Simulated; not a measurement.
In₂Te₃ (Imm2) from a database of computed structures, relaxed with r2SCAN. Space group Imm2 (No. 44), orthorhombic; a = 4.420 Å, b = 13.323 Å, c = 6.348 Å in the conventional setting, 37.38 Å³ an atom. Around In lie 4 Te at 2.74–2.86 Å; around Te lie 3 In at 2.84–2.86 Å; around Te lie 2 In at 2.74 Å.

```yaml
crystal:
  lattice:
    - [-2.21014, 6.66157, 3.17377]
    - [2.21014, -6.66157, 3.17377]
    - [2.21014, 6.66157, -3.17377]
  atoms:
    - { symbol: In, position: [0.39988, 0.23969, 0.16019] }
    - { symbol: In, position: [0.07950, 0.23969, 0.83981] }
    - { symbol: Te, position: [0.67845, 0.02565, 0.65280] }
    - { symbol: Te, position: [0.96949, 0.96949, 0.00000] }
    - { symbol: Te, position: [0.37284, 0.02565, 0.34720] }
```

The questions ask for values computed with an electronic-structure code on this geometry. No spin polarisation and no zero-point or thermal motion.

(1) What gap does LDA give, and where are the band edges?

(2) What does PBE give for the gap (8×8×8 mesh)?

(3) What does r2SCAN give for the gap (8×8×8 mesh)?

(4) Estimate the gap with PBE0 on 4×4×4.

Results:

(1) The LDA gap is indirect, 0.01 eV (X to Γ), below the direct gap of 0.07 eV at Γ. (So small a gap could close between the points sampled.)

(2) PBE gives an indirect gap of 0.19 eV, from X to Γ; the least direct gap is 0.26 eV at Γ. The gap differs by +0.18 eV from LDA's.

(3) The r2SCAN gap is indirect, 0.56 eV (X to Γ), below the direct gap of 0.63 eV at Γ. The gap differs by +0.55 eV from LDA's.

(4) With PBE0 the valence top lies at X and the conduction bottom at Γ, 1.54 eV higher; the smallest vertical gap, at Γ, is 1.60 eV. The gap differs by +1.53 eV from LDA's.

Spin-orbit coupling is left out, which matters wherever the heavy atoms make up the band edges.

Gaps under 0.1 eV (LDA) can't be told from a closed one: the bands may be in normal order or already inverted, which a gap's size doesn't show.

Wall time of the runs with 5 atoms in the input: LDA single point, 50 s on 2 threads; PBE band structure, 55 s on 2 threads; PBE relaxation, 62 s on 2 threads; r2SCAN single point, 83 s on 2 threads; r2SCAN relaxation, 2.3 min on 2 threads; PBE0 single point, 4.1 min on one NVIDIA H100 GPU, with 2 threads. They ran on 2 threads of AMD EPYC 7R13 (Zen 3), plus one NVIDIA H100 GPU for one of the runs. Each time covers all that its run computed. The hosts were shared, and the program was a development build.
